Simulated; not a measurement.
**BaAu₂: strain energy, fitted**

BaAu₂, P6/mmm, a = 4.784 Å, c = 4.109 Å. The structure is a COD entry; whether it is the stable form wasn't checked. The program: PBEsol, PAW, 420 eV, Γ-centred 12×12×12 mesh on 3 atoms, Gaussian smearing 0.10 eV; no spin polarisation. Series: biaxial strain in the a-b plane, c and atoms relaxed; x is the strain in per cent. y is the free energy over the unstrained cell, V0 = 27.144 Å³/atom.

```
x (%) y (meV/atom)
 -6.0             ?
 -4.0         40.10
 -2.0          9.27
  0.0          0.00
  2.0          9.35
  4.0         32.06
  6.0         66.65
```

Question: Fit y = c2 x² + c3 x³ to the other rows, turn c2 into a modulus, and predict the missing energy.

Answer: Least squares on the rows shown. y = 2.2494 x² − 0.065643 x³. In eV per unit strain² c2 is 22.49; M is the biaxial modulus (E = M V0 ε²): 22.49 × 160.2 / (27.144) = 133 GPa. The unstrained cell keeps some stress along the strain, worth a slope of 0.25 meV/atom per %, which the form leaves out. At x = -6.0 the fit asked for gives 95.16 meV/atom. The run gave 94.91 meV/atom, so the fit is 0.25 meV/atom too high, within the rms miss on the fitted rows (0.43 meV/atom).

Spin–orbit coupling is left out, which can shift energies with elements as heavy as these.

Wall-clock times with 3 atoms in the input, where recorded: PBEsol single point, 16 s; PBEsol cell relaxation (6 runs), 63 to 87 s each. They ran on one thread of Arm Neoverse V2. This isn't a like-for-like benchmark. The hosts were shared with other jobs. The program was a development build.
